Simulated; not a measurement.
# LaGaO3 (R-3c): a single-point run

Aim: a sound single-point run of LaGaO3 (R-3c). The structure is shown as the input types it.

Computed with an electronic-structure code (DFT PBE, scalar-relativistic, plane waves, PAW, unless a step's input says otherwise).

1 further run of the same task is left out (it didn't finish).

## (1) The starting structure

Symmetry: R-3c, No. 167, trigonal system. The conventional cell has a = 5.595 Å, b = 5.595 Å, c = 13.461 Å, α = 90.00°, β = 90.00°, γ = 120.00°. Around La (site symmetry 32) lie 3 O at 2.41 Å. Ga (site symmetry -3) is surrounded by 6 O at 2.00 Å. O (site symmetry 2) is surrounded by 2 Ga at 2.00 Å and 1 La at 2.41 Å.

As a file:

```xyz
10
Lattice="2.7975 1.6151 4.4870 -2.7975 1.6151 4.4870 0.0000 -3.2302 4.4870" Properties=species:S:1:pos:R:3 pbc="T T T"
La    0.0000    0.0000    3.3653
La    0.0000    0.0000   10.0958
Ga    0.0000    0.0000    0.0000
Ga    0.0000    0.0000    6.7305
O     0.3851    1.6151    7.8523
O    -1.5913   -0.4740    7.8523
O     1.2062   -1.1411    7.8523
O    -0.3851   -1.6151    5.6088
O     1.5913    0.4740    5.6088
O    -1.2062    1.1411    5.6088
```

## (2) Running it

Contents of input.yaml:

```yaml
crystal:
  lattice:
    - [2.797457139016, 1.615112632274, 4.487022269794]
    - [-2.797457139016, 1.615112632274, 4.487022269794]
    - [0.0, -3.230225264498, 4.487022269812]
  atoms:
    - { symbol: La, position: [0.25, 0.25, 0.25] }
    - { symbol: La, position: [0.75, 0.75, 0.75] }
    - { symbol: Ga, position: [0.0, 0.0, 0.0] }
    - { symbol: Ga, position: [0.5, 0.5, 0.5] }
    - { symbol: O, position: [0.8188359656, 0.6811640344, 0.25] }
    - { symbol: O, position: [0.25, 0.8188359656, 0.6811640344] }
    - { symbol: O, position: [0.6811640344, 0.25, 0.8188359656] }
    - { symbol: O, position: [0.1811640344, 0.3188359656, 0.75] }
    - { symbol: O, position: [0.75, 0.1811640344, 0.3188359656] }
    - { symbol: O, position: [0.3188359656, 0.75, 0.1811640344] }
basis:
  ecutwfc: 420
  ecutrho_ratio: 0
kpoints:
  mp_grid: { grid: [6, 6, 6] }
hamiltonian:
  xc: pbe
scf:
  occupations: { method: gaussian, width: 0.05 }
  max_iter: 60
output:
  forces: true
  stress: true
```

On the command line:

```sh
dft run input.yaml --threads 4 --pin off --max-ram 8192MiB --backend cpu --events-out ev --progress --plain --runs-dir out
```

What happens when this is run?

The program refused the input before any cycle. It says: «invalid value for `basis.ecutrho_ratio`: must be in [1, 1024]; got 0»

The suspect setting: basis.ecutrho_ratio is 0. The number typed is not permitted for that setting.

Remedy: set basis.ecutrho_ratio to 4.

Cost: one of the runs behind this, the PBE single point (10 atoms in its input), took 23 s of wall time on 4 threads of Arm Neoverse V1, with a peak memory of 0.82 GiB. The host was shared, and the program was a development build.
